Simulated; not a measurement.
# Does relaxation matter for the field gradients of Bi2S3?

Start: an entry of the Crystallography Open Database (COD) (listed for 2.4 GPa).

```cif
data_Bi2S3
_symmetry_space_group_name_H-M 'Pnma'
_symmetry_Int_Tables_number 62
_cell_length_a 10.9870
_cell_length_b 3.9353
_cell_length_c 10.9030
_cell_angle_alpha 90.000
_cell_angle_beta 90.000
_cell_angle_gamma 90.000
loop_
_atom_site_label
_atom_site_type_symbol
_atom_site_symmetry_multiplicity
_atom_site_Wyckoff_symbol
_atom_site_fract_x
_atom_site_fract_y
_atom_site_fract_z
Bi1 Bi 4 c 0.0077 0.2500 0.6744
Bi5 Bi 4 c 0.3347 0.2500 0.4660
S9 S 4 c 0.0526 0.2500 0.1294
S13 S 4 c 0.3744 0.2500 0.0591
S17 S 4 c 0.2200 0.2500 0.8033
```

One atom of each set is listed.

Computed with an electronic-structure code: DFT, PBE, plane waves and PAW, scalar-relativistic, 420 eV cutoff, Γ-centred 3×7×3 k-points, Fermi–Dirac smearing 0.02 eV.

The largest force at the start is 0.26 eV/Å. Relaxing the ions at fixed cell moves them by 0.065 Å at most (atom 4, Bi) and 0.044 Å rms.

```tsv
site	moved (Å)	first shell before	first shell after	V_zz before (10²¹ V/m²)	η before
Bi1	0.065	7 S at 2.67–3.17 Å	7 S at 2.70–3.10 Å	5.28	0.72
Bi5	0.064	7 S at 2.61–3.19 Å	7 S at 2.65–3.16 Å	-18.14	0.06
S9	0.021	5 Bi at 2.61–2.98 Å	5 Bi at 2.65–2.95 Å	-3.57	0.97
S13	0.032	5 Bi at 2.67–3.19 Å	5 Bi at 2.70–3.16 Å	-7.74	0.14
S17	0.005	4 Bi at 2.72–3.17 Å	4 Bi at 2.74–3.10 Å	-1.65	0.41
```

Problem. What are V_zz and η after the relaxation?

Solution. 

```json
{"site": "Bi1", "V_zz after": "1.77", "η after": "0.50", "change of V_zz": "-3.51"}
{"site": "Bi5", "V_zz after": "-14.00", "η after": "0.11", "change of V_zz": "+4.14"}
{"site": "S9", "V_zz after": "-3.01", "η after": "0.76", "change of V_zz": "+0.56"}
{"site": "S13", "V_zz after": "-7.01", "η after": "0.02", "change of V_zz": "+0.73"}
{"site": "S17", "V_zz after": "-1.42", "η after": "0.57", "change of V_zz": "+0.23"}
```

The largest change of V_zz is on Bi5, from -18.14 to -14.00. In per cent, |V_zz| changes by -66 to -23 on Bi, -16 to -9 on S (all sites that start above 0.5). Where |V_zz| stays above 0.1, η moves most on Bi1, from 0.72 to 0.50.

Before: At this cell the PBE pressure is 5 GPa, so with PBE the cell would grow if it were relaxed. Spin–orbit coupling is left out, which by the program's warning shifts gradients at and beside Bi by some per cent, and by up to a factor of two.
After: At this cell the principal stresses reach 5 GPa in size with PBE, which can matter for small gradients. Spin–orbit coupling is left out, which by the program's warning shifts gradients at and beside Bi by some per cent, and by up to a factor of two.

Of two timed runs behind this (inputs of 20 atoms), the shorter took 40 s of wall time and the longer 2.4 min, on 2 threads of Arm Neoverse V2. Launch command: `dft run input.yaml --threads 2 --pin off --max-ram 5120MiB --backend cpu --events-out ev --progress --plain --runs-dir out`. The hosts were shared, so the times are rough. The program was a development build.
